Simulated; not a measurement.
YSb under strain

Level of theory: DFT PBEsol, scalar-relativistic, plane waves, PAW. Settings: 420 eV cutoff, 12×12×10 k-mesh, Gaussian smearing of 0.10 eV, no spin polarisation.

Reference structure (relaxed):

```
Y Sb
1.0
     3.05851    3.05851    0.00000
    -3.05851    3.05851    0.00000
     0.00000    0.00000    6.11703
Y Sb
2 2
Direct
  0.50000 0.50000 0.00000
  0.00000 0.00000 0.50000
  0.00000 0.00000 0.00000
  0.50000 0.50000 0.50000
```

Deformation: uniaxial strain along a, with the lengths of b and c and the atoms relaxed and the angles held, all within the symmetry that the strain leaves. Energies are extrapolated to zero smearing. Stress is positive in compression, on the Cartesian axes of the cell above.

Strains computed: -6.0, -4.0, -2.0, +2.0, +4.0, +6.0 %.

Q: At which strain does the energy stand 23.1 meV/atom over the relaxed crystal with σxx = -2.18, σyy = -2.18, σzz = 0.00, σyz = 0.00, σxz = 0.00, σxy = -2.18 GPa?

A: +6.0 %.

Time and hardware: 7 of the runs behind this (inputs of 4 atoms) needed 15 s to 7 min of wall time each (median 6.1 min), on one thread of Arm Neoverse V1 or Intel Xeon 6975P-C (Granite Rapids). The hosts were shared, and the program was a development build.
